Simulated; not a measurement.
# HfO2: a single-point run

Aim: the field gradients at the nuclei of HfO2, from a sound single-point run.

Method: DFT, PBE, plane-wave PAW, default files, scalar-relativistic, frozen cores.

## Step 1: The starting structure

It takes space group Pbca (No. 61, orthorhombic). The conventional cell has a = 5.038 Å, b = 9.972 Å, c = 5.202 Å, α = 90.00°, β = 90.00°, γ = 90.00°. Around Hf (site symmetry 1) lie 7 O at 2.03 to 2.20 Å. O (site symmetry 1) is surrounded by 4 Hf at 2.13 to 2.20 Å. O (site symmetry 1) has 3 Hf at 2.03 to 2.15 Å as nearest neighbours.

As a file:

```cif
data_structure
_symmetry_space_group_name_H-M 'Pbca'
_symmetry_Int_Tables_number 61
_cell_length_a 5.0378
_cell_length_b 9.9722
_cell_length_c 5.2024
_cell_angle_alpha 90.000
_cell_angle_beta 90.000
_cell_angle_gamma 90.000
_cell_volume 261.35
loop_
_atom_site_label
_atom_site_type_symbol
_atom_site_symmetry_multiplicity
_atom_site_Wyckoff_symbol
_atom_site_fract_x
_atom_site_fract_y
_atom_site_fract_z
_atom_site_occupancy
Hf1 Hf 8 c 0.75441 0.11542 0.46490 1
O1 O 8 c 0.99756 0.47714 0.26133 1
O2 O 8 c 0.62580 0.28946 0.62649 1
```

## Step 2: The run

Contents of input.yaml:

```yaml
crystal:
  lattice:
    - [5.03775264, 0.0, 0.0]
    - [0.0, 9.97216994, 0.0]
    - [0.0, 0.0, 5.20237775]
  atoms:
    - { symbol: Hf, position: [0.75441384, 0.11542323, 0.4649041] }
    - { symbol: Hf, position: [0.25441384, 0.38457677, 0.5350959] }
    - { symbol: Hf, position: [0.74558616, 0.88457677, 0.9649041] }
    - { symbol: Hf, position: [0.24558616, 0.61542323, 0.0350959] }
    - { symbol: Hf, position: [0.24558616, 0.88457677, 0.5350959] }
    - { symbol: Hf, position: [0.74558616, 0.61542323, 0.4649041] }
    - { symbol: Hf, position: [0.25441384, 0.11542323, 0.0350959] }
    - { symbol: Hf, position: [0.75441384, 0.38457677, 0.9649041] }
    - { symbol: O, position: [0.9975559, 0.47714457, 0.26133181] }
    - { symbol: O, position: [0.4975559, 0.02285543, 0.73866819] }
    - { symbol: O, position: [0.5024441, 0.52285543, 0.76133181] }
    - { symbol: O, position: [0.0024441, 0.97714457, 0.23866819] }
    - { symbol: O, position: [0.0024441, 0.52285543, 0.73866819] }
    - { symbol: O, position: [0.5024441, 0.97714457, 0.26133181] }
    - { symbol: O, position: [0.4975559, 0.47714457, 0.23866819] }
    - { symbol: O, position: [0.9975559, 0.02285543, 0.76133181] }
    - { symbol: O, position: [0.62579941, 0.28946148, 0.62649023] }
    - { symbol: O, position: [0.12579941, 0.21053852, 0.37350977] }
    - { symbol: O, position: [0.87420059, 0.71053852, 0.12649023] }
    - { symbol: O, position: [0.37420059, 0.78946148, 0.87350977] }
    - { symbol: O, position: [0.37420059, 0.71053852, 0.37350977] }
    - { symbol: O, position: [0.87420059, 0.78946148, 0.62649023] }
    - { symbol: O, position: [0.12579941, 0.28946148, 0.87350977] }
    - { symbol: O, position: [0.62579941, 0.21053852, 0.12649023] }
kpoints:
  mp_grid: { grid: [5, 3, 5] }
scf:
  occupations: { method: fermi_dirac, width: 0.02 }
  max_iter: 75
hamiltonian:
  xc: pbe
  pseudopotentials: { kind: paw, frozen_core: stored }
output:
  forces: true
  stress: true
  populations: true
  efg: { quadrupole_moments_barn: { Hf: 3.365, O: -0.02558 } }
basis:
  ecutwfc: 30
```

Launch:

```console
$ dft run input.yaml --threads 1 --pin off --max-ram 3072MiB --backend cpu --events-out ev --progress --plain --runs-dir out
```

Log:

```text
Error: inconsistent input (basis.ecutwfc, kpoints): the smallest per-k basis holds n_pw = 92 plane waves (k-point 2, counted from 0 among those solved) but the deck needs at least 153 band(s) per channel, and no run solves more bands than the smallest per-k basis has plane waves; raise basis.ecutwfc until the smallest per-k basis, which caps the automatic band count, holds at least 153 plane waves
```

It took 0.04 s on 1 thread of AMD EPYC 9R45 (Zen 5), shared host; peak memory 0.097 GiB.

## Step 3: What went wrong

Nothing was computed: the input was turned down at the start. Its message: «inconsistent input (basis.ecutwfc, kpoints): the smallest per-k basis holds n_pw = 92 plane waves (k-point 2, counted from 0 among those solved) but the deck needs at least 153 band(s) per channel ...»

In the input, basis.ecutwfc is 30. With so few plane waves the basis is incomplete by a wide margin. At this value the smallest basis holds 92 plane waves, fewer than the 153 bands to be solved.

What to do: delete basis.ecutwfc (the default then holds).

## Step 4: Again, with the input mended

Besides the cure, the input differs in scf.max_iter.

Edit input.yaml of step 2 so:

```diff
@@ -34,3 +34,2 @@
   occupations: { method: fermi_dirac, width: 0.02 }
-  max_iter: 75
 hamiltonian:
@@ -43,3 +42 @@
   efg: { quadrupole_moments_barn: { Hf: 3.365, O: -0.02558 } }
-basis:
-  ecutwfc: 30
```

Launch:

```console
$ dft run input.yaml --threads 1 --pin off --max-ram 3072MiB --backend cpu --events-out ev --progress --plain --runs-dir out
```

Excerpt of the output:

```text
[...]
Basis set: ecut = 420 eV, 5141 PW (Γ), exchange–correlation on 72×144×72 points (8 copies of the dense FFT grid, shifted against one another)
[...]
k-points: 18 of 75
[...]
SCF iter   1: F=—  HF=-134892.580131 eV  |F-HF|=—  |Δ(HF+E_count)|=         —  Δρ=3.21e-3  dr2=1.87e-2  ethr=1.77e-3  ⟨swp⟩=5.5  Hψ=9979  notcnv=0  defer=226
preconditioner: auto → Resta (q_TF=auto, 2.798 Å⁻¹)  ε∞=5.6  [insulator: Δε(μ)=4.382 eV  Ē_g=18.228 eV  σ=0.020 eV  W_gap=1.00  n_scr=104 (ndim 8)  ℏωp=39.0 eV  f_vac=0.028  D(μ)=0.00/eV (n_scr^D=0)  ε∞_Penn≈5.6]
SCF iter   2: F=—  HF=-134892.581394 eV  |F-HF|=—  |Δ(HF+E_count)|=   1.26e-3  Δρ=1.56e-3  dr2=2.65e-3  ethr=6.14e-6  ⟨swp⟩=2.0  Hψ=6107  notcnv=0  defer=440
[...]
SCF iter   7: F=—  HF=-134892.583867 eV  |F-HF|=—  |Δ(HF+E_count)|=   8.95e-7  Δρ=1.14e-5  dr2=2.37e-7  ethr=4.69e-10  ⟨swp⟩=2.1  Hψ=5459  notcnv=0  defer=440
SCF iter   8: F=-134892.583867 eV  HF=-134892.583867 eV  |F-HF|=1.49e-8  |Δ(HF+E_count)|=   1.66e-8  Δρ=3.38e-6  dr2=2.34e-8  ethr=3.29e-11  ⟨swp⟩=10.2  Hψ=14928  notcnv=0
[...]
SCF converged after 8 iterations
Free energy (F): -134892.583867 eV
[...]
E sigma→0 (E₀):  -134892.583867 eV
Fermi energy:    17.418505 eV
[...]
  P = ⅓ Tr σ = 9.8314 GPa (98.314 kbar)
[...]
```

Run time: 24 s. Hardware: 1 thread of AMD EPYC 9R45 (Zen 5), shared host; peak memory 1 GiB.

Site by site (atoms counted from 1):

| site | atoms | first shell | V_zz (10²¹ V/m²) | η | C_Q (MHz) |
| --- | --- | --- | --- | --- | --- |
| Hf | 1, 2, 3, 4, … | 7 O at 2.03–2.20 Å | 11.05 | 0.18 | 899 (¹⁷⁷Hf) |
| O9 | 9, 10, 11, 12, … | 4 Hf at 2.13–2.20 Å | -1.47 | 0.80 | 0.911 (¹⁷O) |
| O17 | 17, 18, 19, 20, … | 3 Hf at 2.03–2.15 Å; also 2 Hf at 3.32–3.34 Å | -2.80 | 0.51 | 1.73 (¹⁷O) |

C_Q = eQV_zz/h, which is 24.18 MHz for Q = 1 b and V_zz = 10²¹ V/m²; η = (V_xx − V_yy)/V_zz. Nuclear quadrupole moments: year-2017 set (Pyykkö).

## Step 5: Summary of results

```
                           quantity                    value
                          first try                  refused
                              cause       cutoff far too low
                         second try  converged, 8 SCF cycles
energy (zero set by the potentials)          -134892.5839 eV
                           pressure                 9.83 GPa
                    gap on the mesh                  4.35 eV
                      largest force               0.088 eV/Å
               largest V_zz in size  11.05 × 10²¹ V/m² at Hf
```

**Reading.** The second try converges in 8 SCF cycles. The largest force in the second run is 0.088 eV/Å, so the atoms are not at their relaxed places.

The gaps are Kohn-Sham values of a semilocal functional, not quasiparticle or optical gaps. Such gaps usually fall short of the measured ones.
